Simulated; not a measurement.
Level of theory: DFT PBE, scalar-relativistic, plane waves, PAW. Cutoff 420 eV, Γ-centred meshes of about 0.25 Å⁻¹ or finer for metals and 0.3 Å⁻¹ for insulators (2π included), Gaussian smearing. Collinear spin where magnetic atoms keep a moment. Cell and atoms relax within the symmetry of the start, first on a coarse mesh.

One candidate of a structure search for Ti2Ga3 was a cell proposed by chemical analogy (I4/mmm), with a guessed size:

```
CELL_PARAMETERS angstrom
-1.64000 1.64000 7.45000
1.64000 -1.64000 7.45000
1.64000 1.64000 -7.45000
ATOMIC_POSITIONS crystal
Ti 0.40000 0.40000 0.00000
Ti 0.60000 0.60000 0.00000
Ga 0.20000 0.20000 0.00000
Ga 0.80000 0.80000 0.00000
Ga 0.00000 0.00000 0.00000
```

Problem. Where does the relaxation end?

Solution. It goes from I4/mmm at 16.0 Å³/atom to I4/mmm at 16.3 Å³/atom, with no moments. Conventional cell: a = 2.876 Å, c = 19.659 Å. Ti is surrounded by 8 Ga at 2.79 Å and 4 Ti at 2.88 Å; Ga on a site of symmetry 4mm is surrounded by 4 Ti at 2.79 Å and 8 Ga at 2.88–2.98 Å; around Ga on a site of symmetry 4/mmm lie 8 Ti at 2.79 Å and 4 Ga at 2.88 Å.

Space group I4/mmm (No. 139). a = 2.876 Å, b = 2.876 Å, c = 19.659 Å, α = 90.00°, β = 90.00°, γ = 90.00°
```
atom  site  symmetry       x       y       z
  Ti    4e       4mm  0.0000  0.0000  0.4026
  Ga    4e       4mm  0.0000  0.0000  0.1947
  Ga    2a     4/mmm  0.0000  0.0000  0.0000
```

Problem. Compare it with the best structure found for Ti2Ga3 at this level.

Solution. It lies 149 meV/atom above the lowest cell, into which a cell as deposited in COD also relaxes. Space group P4/m (No. 83), tetragonal, a = 6.300 Å, c = 4.000 Å. Ti is surrounded by 9 Ga at 2.66–2.88 Å and 3 Ti at 2.93–2.95 Å; Ga on a site of symmetry 4/m has 4 Ti at 2.66 Å and 8 Ga at 2.90 Å; around Ga on a site of symmetry m lie 2 Ga at 2.65–2.74 Å, 6 Ti at 2.73–2.85 Å and 4 Ga at 2.90–2.98 Å; around Ga on a second site of symmetry 4/m lie 4 Ga at 2.74 Å and 8 Ti at 2.88 Å. Counting all near atoms (those within 1.25 times the shortest distance at each site), the guess's end and the lowest cell both have Ti 12, Ga 12. The lowest cell has 15.9 Å³/atom and no gap on its mesh; the guess's end has none either.

Trial moments fell under 0.15 μB along the way in I4/mmm; another start might hold them. The guess's end is held by its symmetry and can be a saddle point. Forms with larger cells weren't tried and may lie lower. Some structure types and database cells were kept out of the candidates from the start, so a known form may be missing.

Wall-clock times, where recorded: PBE single point (5 atoms), 43 s; PBE cell relaxation (4 runs, 5 to 10 atoms), 95 s to 4.2 min each. They ran on one thread of Intel Xeon at 2.7 GHz. Launch command: `dft run input.yaml --threads 1 --pin off --max-ram 2560MiB --backend cpu --events-out ev --progress --plain --runs-dir out`. Each time covers all that its run computed. The hosts were shared, so the times are rough. The program was a development build.
